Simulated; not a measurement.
## Two states of CrF3

```
CELL_PARAMETERS angstrom
2.43558 1.40619 4.42174
-2.43558 1.40619 4.42174
0.00000 -2.81237 4.42174
ATOMIC_POSITIONS crystal
Cr 0.00000 0.00000 0.00000
Cr 0.50000 0.50000 0.50000
F 0.88380 0.61620 0.25000
F 0.25000 0.88380 0.61620
F 0.61620 0.25000 0.88380
F 0.11620 0.38380 0.75000
F 0.75000 0.11620 0.38380
F 0.38380 0.75000 0.11620
```

Single point with r2SCAN. Cutoff 500 eV, PAW datasets, 5×5×5 Γ-centred k mesh, cold filling (width 0.123 eV).

State A: Cr1 up, Cr2 up (collinear spin). State B: Cr1 down, Cr2 up (collinear spin).

Question: Compare the two self-consistent states.

Answer: State B is lower by 2.8 meV an atom at zero smearing.

| state | free energy (meV/atom) | largest moment in a small sphere (μB) | net moment (μB/cell) | gap on mesh (eV) | pressure (GPa) | largest force (eV/Å) |
| --- | --- | --- | --- | --- | --- | --- |
| A | 2.8 | 2.40 | 6.00 | 2.40 | 1.7 | 0.06 |
| B | 0.0 | 2.37 | 0.00 | 3.05 | 1.3 | 0.01 |

Origin: a database entry at a rescaled volume. Caveats: an odd or shifted mesh can miss the band edges, so this level's true gap may be smaller.

Of two timed runs behind this (inputs of 8 atoms), the shorter needed 84 s of wall time and the longer 4.7 min, on one thread (processor not recorded). The program was a development build.
